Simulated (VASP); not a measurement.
NaHg2: single point with PBE

The system is NaHg2.

```
Na Hg
1.0
     5.02900    0.00000    0.00000
    -2.51450    4.35524    0.00000
     0.00000    0.00000    3.23040
Na Hg
1 2
Direct
  0.00000 0.00000 0.00000
  0.33333 0.66667 0.50000
  0.66667 0.33333 0.50000
```

The cell isn't the ideal one: the database's cell and atoms.

| Quantity | Value |
| --- | --- |
| Program | VASP 6.6.1 |
| Task | single point |
| Functional | PBE |
| Potentials or basis | VASP PAW PBE potentials, release 64 (Na_pv, Hg) |
| Cutoff | 520 eV |
| k mesh | 12 × 12 × 14 |
| Occupations | gaussian, width 0.1 eV |
| Spin | no spin polarisation |
| Dipole correction | no |
| Further INCAR settings | ALGO = Fast; EDIFF = 1e-06; NBANDS = 22 |

```yaml
Pressure: 2.9 GPa
Band_gap_on_the_k_mesh: none (metal or under the smearing width)
```

Stress tensor (GPa, compression positive):
```
3.46 0.00 0.00
0.00 3.46 0.00
0.00 0.00 1.90
```

Levels at points of the mesh, in eV from the Fermi level:
| k point | band 11 | band 12 | band 13 | band 14 | band 15 | band 16 | band 17 | band 18 | band 19 | band 20 |
| --- | --- | --- | --- | --- | --- | --- | --- | --- | --- | --- |
| (0.00, 0.00, 0.00) | -7.01 | -7.01 | -6.44 | -6.44 | -0.11 | 1.21 | 1.21 | 3.74 | 3.74 | 3.97 |
| (0.50, 0.00, 0.00) | -6.58 | -6.39 | -6.37 | -5.45 | -5.09 | -0.65 | 1.05 | 7.79 | 8.15 | 8.43 |
| (0.00, 0.00, 0.50) | -6.88 | -6.88 | -5.93 | -3.99 | -2.22 | 2.87 | 4.06 | 4.06 | 4.09 | 6.19 |
| (0.50, 0.00, 0.50) | -6.33 | -6.25 | -6.05 | -2.89 | -2.10 | -0.41 | 1.14 | 1.84 | 3.78 | 5.41 |

Run time: 2.2 min on 1 thread of Intel(R) Xeon(R) 6975P-C (Granite Rapids) (shared host), peak memory 0.32 GiB.

Spin-orbit coupling is left out, which matters for the levels of Hg.
